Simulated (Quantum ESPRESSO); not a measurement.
The system is Nb3Au.

```xyz
8
Lattice="5.2150 0.0000 0.0000 0.0000 5.2150 0.0000 0.0000 0.0000 5.2150" Properties=species:S:1:pos:R:3 pbc="T T T"
Au    2.6075    2.6075    2.6075
Au    0.0000    0.0000    0.0000
Nb    0.0000    2.6075    1.3037
Nb    0.0000    2.6075    3.9112
Nb    2.6075    1.3037    0.0000
Nb    3.9112    0.0000    2.6075
Nb    2.6075    3.9112    0.0000
Nb    1.3037    0.0000    2.6075
```

* Program: Quantum ESPRESSO 7.5
* Task: Hubbard U by linear response
* Functional: LDA
* Potentials or basis: GBRV 1.5 LDA
* Cutoff: 612 eV
* Density cutoff: 4898 eV
* k mesh: 4 × 4 × 4
* Occupations: gaussian, width 0.2 eV
* Spin: no spin polarisation
* Hubbard terms: Au d U = 1 eV, Nb d U = 8 eV
* Start of the occupations: default
* Hubbard projectors: ortho-atomic
* Form of the LDA correlation: PZ81
* Mixing beta: 0.3
* Most SCF iterations: 120
* SCF threshold: 1.6e-09 Ry
* q mesh: 1 × 1 × 1

**Question.** What Hubbard parameters does linear response give?

**Answer.** U = 5.91 eV on Au 5d; U = 2.61 eV on Nb 4d. The values belong to these projectors, potentials and this ground state, and don't carry over to other codes.

Hubbard U from linear response:
| site | manifold | U (eV) |
| --- | --- | --- |
| 1 | Au-5d | 5.91 |
| 2 | Au-5d | 5.91 |
| 3 | Nb-4d | 2.61 |
| 4 | Nb-4d | 2.61 |
| 5 | Nb-4d | 2.61 |
| 6 | Nb-4d | 2.61 |
| 7 | Nb-4d | 2.61 |
| 8 | Nb-4d | 2.61 |
On the first site the bare response is -0.153 and the screened one -0.078 eV⁻¹.

Eigenvalues of the final occupation matrices:
```csv
site,spin,trace,eigenvalues
Au 1 5d,each,4.68,0.94 0.94 0.94 0.94 0.94
Au 2 5d,each,4.68,0.94 0.94 0.94 0.94 0.94
Nb 3 4d,each,1.95,0.07 0.34 0.34 0.51 0.68
Nb 4 4d,each,1.95,0.07 0.34 0.34 0.51 0.68
Nb 5 4d,each,1.95,0.07 0.34 0.34 0.51 0.68
Nb 6 4d,each,1.95,0.07 0.34 0.34 0.51 0.68
Nb 7 4d,each,1.95,0.07 0.34 0.34 0.51 0.68
Nb 8 4d,each,1.95,0.07 0.34 0.34 0.51 0.68
```

Caveat: the computed U isn't converged in cell size; U without spin polarisation on a metal has little footing; the U is typed as a test and isn't derived for this compound.

Time and hardware: the Quantum ESPRESSO run behind this (8 atoms in its input) took 3.7 min on 4 MPI ranks of AMD EPYC 9R45 (Zen 5). The host was shared with other jobs.
